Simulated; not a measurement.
## NbRu: generalised stacking fault

All numbers below come from an electronic-structure code, DFT PBE, scalar-relativistic, plane waves, PAW. Cutoff 420 eV, Γ-centred 19×19×7 k-points, Gaussian smearing of 0.15 eV. No spin polarisation. Energies are free energies at this smearing, counted from the undisturbed cell; pressure is positive in compression.

Zero of the scan (relaxed at this level; with this scan's settings it stands at 0.1 GPa; it needn't be the usual structure):

```
CELL_PARAMETERS angstrom
0.00000 -3.17332 0.00000
0.00000 0.00000 -3.17332
9.51995 0.00000 0.00000
ATOMIC_POSITIONS crystal
Nb 0.00000 0.00000 0.24998
Nb 0.00000 0.00000 0.58332
Nb 0.00000 0.00000 0.91665
Ru 0.50000 0.50000 0.08332
Ru 0.50000 0.50000 0.41665
Ru 0.50000 0.50000 0.74998
```

The cut lies on the cell's a–b face, a (1 0 0) plane (indices in the standard cell, whose axes needn't be the Cartesian ones shown) of area 10.07 Å², between layers 1.59 Å apart. Vector c is tilted by f times 1·a − 1·b (length 4.488 Å) with the atoms' Cartesian places fixed: one unrelaxed fault a cell. The cell is metallic on the mesh throughout.

Task: Over the sampled range (0.0000 to 0.5000), is the undisturbed cell the lowest point?

Result: Yes, every other sampled point lies higher.

The scan:

```tsv
f	γ (mJ/m²)
0.0000	0
0.1667	1449
0.3333	9303
0.5000	19334
```

Cost: 4 runs of about 17 core-minutes in all, on Arm Neoverse V1 (shared hosts).